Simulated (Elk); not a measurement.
Runs of Elk 11.2.3 (patched build) on BiTe. The structure is cubic, space group Fm-3m (No. 225). The conventional cell has a = 6.470 Å, b = 6.470 Å, c = 6.470 Å, α = 90.00°, β = 90.00°, γ = 90.00°. Bi (site symmetry m-3m) is surrounded by 6 Te at 3.23 Å. Te (site symmetry m-3m) is surrounded by 6 Bi at 3.23 Å. 

```csv
task,level,potentials or basis,muffin-tin radii,gmaxvr,lmaxapw,nxlo,lorbcnd,rgkmax,gap on the mesh (eV),V0 of scaled cells (Å³/atom),B0 (GPa)
equation of state,PBEsol,APW+lo converged,"Te 2.6, Bi 2.8 bohr",20,10,2,yes,10,-,32.85,53
equation of state,LDA,APW+lo converged,"Bi 2.8, Te 2.6 bohr",20,10,2,yes,10,-,32.14,(b)
equation of state,PBE,APW+lo converged,"Te 2.6, Bi 2.8 bohr",20,10,2,yes,10,-,34.54,(a)
single point,PBE,APW+lo with extra local orbitals,"Bi 2.8, Te 2.6 bohr",16,10,2,yes,8,none,-,-
single point,PBE,APW+lo,"Bi 2.8, Te 2.6 bohr",14,9,-,-,8,none,-,-
single point,PBE,APW+lo converged,"Te 2.6, Bi 2.8 bohr",20,10,2,yes,10,none,-,-
```

Alike in all rows: no spin polarisation; cell as given; k mesh 7 × 7 × 7; smearing fermi-dirac 0.05 eV.

Estimate the missing entries.

(a) 47; (b) 56.

Caveats: spin-orbit coupling is left out, which moves the levels of the heavy elements.

A k mesh can miss the band edges, and the runs leave out spin-orbit coupling on Bi, Te.

A gap of «none» marks a metal or a gap under the smearing width.

Not every run made on this cell is shown here.

Wall-clock times with 2 atoms in the input: PBE single point (4 runs), 6.3 s to 2.9 min each on 4 threads; LDA equation of state, 3.7 min on 2 threads; PBEsol equation of state, 4.6 min on 2 threads. They ran on various AMD EPYC and Arm Neoverse processors. Launch command of the longest: `OMP_NUM_THREADS=2 elk`. The times give a sense of scale, and aren't a controlled comparison. The hosts were shared with other jobs.
